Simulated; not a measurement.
# LaSb: the effect of functional

The system is LaSb.

```
La Sb
1.0
     0.00000    3.28770    3.28770
     3.28770    0.00000    3.28770
     3.28770    3.28770    0.00000
La Sb
1 1
Direct
  0.00000 0.00000 0.00000
  0.50000 0.50000 0.50000
```

The cell isn't the ideal one: volume scaled by 1.04.

Alike in all runs:

```yaml
Program: an electronic-structure code
Task: single point
Potentials_or_basis: all-electron LAPW, scalar-relativistic
Basis_error_allowed: 0.001 eV/atom
k_mesh: 7 × 7 × 7
Occupations: fermi-dirac, width 0.05 eV
Spin: no spin polarisation
```

```tsv
functional	cutoff	pressure (GPa)
LDA	157 eV (chosen from the basis error)	-4.1
PBEsol	158 eV (chosen from the basis error)	-2.9
r2SCAN	158 eV (chosen from the basis error)	?
```

Q: What does the run with functional r2SCAN give?

A: Pressure -0.3 GPa.

Timing: 3 timed runs behind this (inputs of 2 atoms) needed 8.8 to 13 s of wall time each, on 2 threads of AMD EPYC 7571. The hosts were shared, so the times are rough. The program was a development build.
